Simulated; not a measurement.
# Pa, body-centred tetragonal: geometry optimisation

Level of theory: DFT, PBE, plane waves (420 eV) with PAW, scalar-relativistic.

k-point mesh 13×13×11, Fermi-Dirac smearing 0.1 eV, no spin polarisation. The volume is held at 100.0 % of the element's usual volume; shape and atoms relax.

Starting structure:

```cif
data_structure
_symmetry_space_group_name_H-M 'P 1'
_symmetry_Int_Tables_number 1
_cell_length_a 3.2130
_cell_length_b 3.2130
_cell_length_c 3.2130
_cell_angle_alpha 104.708
_cell_angle_beta 104.708
_cell_angle_gamma 119.487
_cell_volume 24.94
loop_
_atom_site_label
_atom_site_type_symbol
_atom_site_fract_x
_atom_site_fract_y
_atom_site_fract_z
_atom_site_occupancy
Pa1 Pa 0.00000 0.00000 0.00000 1
```

Q: What cell and pressure does it end with?

A: C2/m (spin ignored) with a = 3.943 Å, c = 3.209 Å (c/a = 0.814), at -0.5 GPa.

Q: How much energy does the relaxation gain?

A: 1.8 meV per atom.

The k-point mesh keeps fewer symmetry operations than the starting structure has, so the cell can leave it.

The PBE relaxation behind this took 6.6 s on 4 threads (processor not recorded). The program was a development build.
